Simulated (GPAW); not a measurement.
Crystal: HfOs.

```
Os Hf
1.0
     3.23900    0.00000    0.00000
     0.00000    3.23900    0.00000
     0.00000    0.00000    3.23900
Os Hf
1 1
Cartesian
  1.6195 1.6195 1.6195
  0.0000 0.0000 0.0000
```

| Property | Result |
| --- | --- |
| Program | GPAW 26.7.0 |
| Task | single point |
| Functional | PBE |
| Potentials or basis | GPAW PAW data sets (gpaw-data 1.2.1) |
| Cutoff | 600 eV |
| Basis | pw |
| k mesh | 8 × 8 × 8 |
| Occupations | fermi-dirac, width 0.05 eV |
| Spin | no spin polarisation |

On this cell: pressure 4.4 GPa; largest force zero by symmetry; band gap on the k mesh none (metal or under the smearing width).

The same run follows on a disturbed copy (atoms moved at random, drawn with an rms of 0.05 Å):

```
CELL_PARAMETERS angstrom
3.23900 0.00000 0.00000
0.00000 3.23900 0.00000
0.00000 0.00000 3.23900
ATOMIC_POSITIONS crystal
Os 0.50224 0.49180 0.49271
Hf 0.99492 0.99331 0.99091
```

Question: What does the disturbed cell give?

Answer: The energy (extrapolated to zero smearing) moves by +1.3 meV/atom; pressure 4.4 GPa; largest force 0.214 eV/Å; band gap on the k mesh none (metal or under the smearing width).

Forces on the atoms (eV/Å):
```
Os  -0.204  0.042 -0.050
Hf   0.204 -0.042  0.050
```

Cost: of two timed runs behind this (PBE single point; inputs of 2 atoms), the shorter took 30 s of wall time and the longer 3.1 min, on one thread of Arm Neoverse N1. The hosts were shared with other jobs.
